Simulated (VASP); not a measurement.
Runs of VASP 6.6.1 on InTe. It takes space group Fm-3m (No. 225, cubic). The conventional cell has a = 6.160 Å, b = 6.160 Å, c = 6.160 Å, α = 90.00°, β = 90.00°, γ = 90.00°. Around Te (site symmetry m-3m) lie 6 In at 3.08 Å. In (site symmetry m-3m) has 6 Te at 3.08 Å as nearest neighbours. 

| level | gap on the mesh (eV) | pressure (GPa) | relaxed volume (Å³/atom) |
| --- | --- | --- | --- |
| revPBE+D4 | none | 0.0 | 29.57 |
| revPBE+D3 | none | 0.0 | 30.74 |
| PBEsol+rVV10 | none | 0.0 | (b) |
| PBEsol+D4 | none | 0.0 | (a) |
| revPBE+D3(BJ) | none | 0.0 | - |
| RPBE+D4 | none | 0.0 | 29.38 |
| RPBE+D3(BJ) | none | 0.0 | 23.98 |
| RPBE+D3 | none | 0.0 | 31.20 |

Alike in all rows: task relaxation of cell and atoms; potentials or basis VASP PAW PBE potentials, release 64 (Te, In_d); no spin polarisation; cell relaxed; k mesh 8 × 8 × 8; cutoff (eV) 600; smearing fermi-dirac 0.05 eV.

Problem. Fill in the values left out.

Solution. (a) 28.58; (b) 29.12.

Caveats: the PAW data sets were made with another functional, which shifts forces and pressure a little; pairwise dispersion overbinds metals, which lowers pressure and volume; the relaxation stopped at its first step, so nothing moved (some runs); the volume moved by over 15 % at a fixed basis, so the end points are rough (some runs); the volume moved by -18 % from the deposited cell, more than functionals usually miss (some runs).

A k mesh can miss the band edges, and the runs leave out spin-orbit coupling on In, Te.

A gap of «none» marks a metal or a gap under the smearing width.

Runs at the PBE level aren't shown here.

Timing: 8 timed runs behind this (inputs of 2 atoms) needed 16 s to 1.7 min of wall time each (median 54 s), on one MPI rank of AMD EPYC 9R45 (Zen 5). Of these: revPBE+D3(BJ) cell relaxation, 16 s; PBEsol+D4 cell relaxation, 45 s; revPBE+D4 cell relaxation, 48 s; RPBE+D3(BJ) cell relaxation, 57 s; revPBE+D3 cell relaxation, 69 s; RPBE+D4 cell relaxation, 74 s. Launch command: `mpirun -np 1 vasp_std > vasp.out`. This isn't a like-for-like benchmark. The hosts were shared with other jobs, which can slow a run.
